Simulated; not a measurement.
EuGe3Pt:

```
Pt Eu Ge
1.0
    -2.23165    2.23165    5.03125
     2.23165   -2.23165    5.03125
     2.23165    2.23165   -5.03125
Pt Eu Ge
1 1 3
Direct
  0.64751 0.64751 0.00000
  0.00000 0.00000 0.00000
  0.25688 0.75688 0.50000
  0.75688 0.25688 0.50000
  0.40450 0.40450 0.00000
```

Program: an electronic-structure code. Alike in all runs: task band structure; potentials or basis built-in PAW; cell as given; smearing fermi-dirac 0.05 eV.

Problem. Order these runs on this cell by their pressure, lowest first.
A. level BLYP; spin collinear, ferromagnetic start; k mesh 8 × 8 × 8; cutoff (eV) 420
B. level PBEsol; spin collinear, ferromagnetic start; k mesh 8 × 8 × 8; cutoff (eV) 420
C. level LDA; spin non-collinear, ferromagnetic start, SOC; k mesh 6 × 6 × 6; cutoff (eV) 420
D. level r2SCAN; spin non-collinear, ferromagnetic start, SOC; k mesh 6 × 6 × 6; cutoff (eV) 500

Solution. C (-4.8 GPa), B (-1.9 GPa), D (0.0 GPa), A (8.6 GPa).

Caveats: the PAW data sets come from PBE, with cores solved anew for the run's functional, which leaves a small shift of forces and pressure; the magnetic or orbital state may not be the lowest (some runs); the potentials were made for another functional, which shifts forces and pressure (some runs).

Not every run made on this cell is shown here.

Wall-clock times with 5 atoms in the input: BLYP band structure, 95 s; PBEsol band structure, 1.7 min; r2SCAN band structure with spin-orbit coupling, 8.5 min; LDA band structure with spin-orbit coupling, 15 min. They ran on 2 threads of various AMD EPYC and Intel Xeon processors. Each time covers all that its run computed. The hosts were shared, and the program was a development build.
